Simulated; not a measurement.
## TiAu: what relativity and spin–orbit coupling change

```
Ti Au
1.0
     3.25400    0.00000    0.00000
     0.00000    3.25400    0.00000
     0.00000    0.00000    3.25400
Ti Au
1 1
Direct
  0.50000 0.50000 0.50000
  0.00000 0.00000 0.00000
```

Atom numbers follow the list: Ti1, Au2.

The cell is COD entry 1510312, as deposited and not checked against the literature; nothing was relaxed.

Spin polarisation is left out, and whether a magnetic state lies lower isn't shown here.

One fixed cell is solved with PBE by full-potential LAPW under different relativistic treatments. Pressure is positive in compression.

The runs use a Γ-centred 10×10×10 k mesh, Fermi–Dirac smearing of 0.08 eV, basis error target 1 meV/atom, no spin polarisation.

| setting | P (GPa) |
| --- | --- |
| scalar-relativistic | 1.41 |
| non-relativistic | ? |
| with spin–orbit coupling | ? |
| scalar-relativistic, point nuclei | 1.39 |

(1) What belongs in the row "non-relativistic", column "P (GPa)"?

(2) Give the missing entry: row "with spin–orbit coupling", column "P (GPa)".

## Answers

(1) 17.48.

(2) 0.53.

Timing: 4 timed runs behind this (inputs of 2 atoms) took 12 s to 3.3 min of wall time each, on one thread of AMD EPYC 7R13 (Zen 3), where recorded. Launch command: `dft run input.yaml --threads 1 --pin off --max-ram 2048MiB --backend cpu --events-out ev --progress --plain --runs-dir out`. Some hosts were shared, and the program was a development build.
